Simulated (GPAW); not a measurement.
Runs of GPAW 26.7.0 on Os. The structure is hexagonal, space group P6_3/mmc (No. 194). The conventional cell has a = 2.734 Å, b = 2.734 Å, c = 4.320 Å, α = 90.00°, β = 90.00°, γ = 120.00°. Os (site symmetry -6m2) has 12 Os at 2.68 to 2.73 Å as nearest neighbours. 

```csv
task,level,potentials or basis,spin,cell,band path,band points,data set,optimizer,fmax,gap on the mesh (eV),pressure (GPa),relaxed volume (Å³/atom)
band structure,LDA,"JTH PAW 2.0, LDA, pw",off,as given,"GMKGALHA,LM,KH",60,Os jth,-,-,-,-10.4,-
relaxation of cell and atoms,MS2,"GPAW PAW data sets (gpaw-data 1.2.1), pw",off,relaxed,-,-,-,BFGS,0.05 eV/Å,none,0.0,13.72
relaxation of cell and atoms,PBEint,"PAW data sets generated in the run's folder for this functional, pw",off,relaxed,-,-,-,LBFGS,0.02 eV/Å,none,0.0,13.86
band structure,r2SCAN,"GPAW PAW data sets (gpaw-data 1.2.1), pw","SOC, no magnetisation",as given,"GMKGALHA,LM,KH",80,-,-,-,-,(a),-
```

Alike in all rows: k mesh 8 × 8 × 5; cutoff (eV) 600; smearing fermi-dirac 0.05 eV.

Problem. Estimate the missing entries.

Solution. (a) -1.6.

Caveats: the real-space grid changes only in steps as the cell moves (some runs); the PAW data sets were made with another functional, which shifts forces and pressure a little (some runs); the program truncates these outside data sets (some runs); spin-orbit coupling is left out, which moves the levels of the heavy elements (some runs); spin-orbit coupling was added after a scalar SCF, so levels and gaps hold it while energy, forces, pressure and moments don't (some runs); this program's spin-orbit splittings come out too wide for heavy elements (some runs).

A k mesh can miss the band edges, and rows without SOC leave out spin-orbit coupling on Os.

A gap of «none» marks a metal or a gap under the smearing width.

The runs don't all hold the same shells in valence.

Wall time of the runs with 2 atoms in the input: LDA band structure, 16 s; PBEint cell relaxation, 35 s; r2SCAN band structure, 67 s; MS2 cell relaxation, 2.1 min. They ran on one thread of Intel Xeon Platinum 8488C (Sapphire Rapids). The times give a sense of scale, and aren't a controlled comparison. The hosts were shared with other jobs.
